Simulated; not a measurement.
GdAlO3:

```
Gd Al O
1.0
     3.73533    0.00000    0.00000
     0.00000    3.73533    0.00000
     0.00000    0.00000    3.73533
Gd Al O
1 1 3
Direct
  0.00000 0.00000 0.00000
  0.50000 0.50000 0.50000
  0.50000 0.50000 0.00000
  0.50000 0.00000 0.50000
  0.00000 0.50000 0.50000
```

The cell comes from a database or a generator and needn't be the stable form of this composition.

Program: an electronic-structure code. Alike in all runs: task single point; level PBEsol; potentials or basis built-in PAW; cell as given; k mesh 6 × 6 × 6; cutoff (eV) 420; smearing fermi-dirac 0.05 eV.

Problem. Order these runs on this cell by their pressure, lowest first.
A. spin collinear, ferromagnetic start; fixed moment (μB) 14.0
B. spin collinear, ferromagnetic start; fixed moment (μB) 10.5
C. spin collinear, ferromagnetic start; fixed moment (μB) 5.2
D. spin collinear, program default start; fixed moment (μB) 0.0
E. spin collinear, ferromagnetic start; fixed moment (μB) 8.8

Solution. D (-7.5 GPa), C (-3.6 GPa), E (4.3 GPa), B (20.3 GPa), A (63.4 GPa).

Caveats: the total moment is fixed, so each spin has its own Fermi level; the PAW data sets come from PBE, with cores solved anew for the run's functional, which leaves a small shift of forces and pressure; the thresholds are loose for stress; a cell with one magnetic atom can't hold antiferromagnetic order, which such compounds often take (some runs); the pressure on the cell as given is tens of GPa (some runs).

Run times: 5 timed runs behind this (PBEsol single point; inputs of 5 atoms) needed 3.4 to 8.6 s of wall time each (median 4.4 s), on 2 threads of Arm Neoverse V1. Launch command: `dft run input.yaml --threads 2 --pin off --max-ram 5632MiB --backend cpu --events-out ev --progress --plain --runs-dir out`. The hosts were shared with other jobs. The program was a development build.
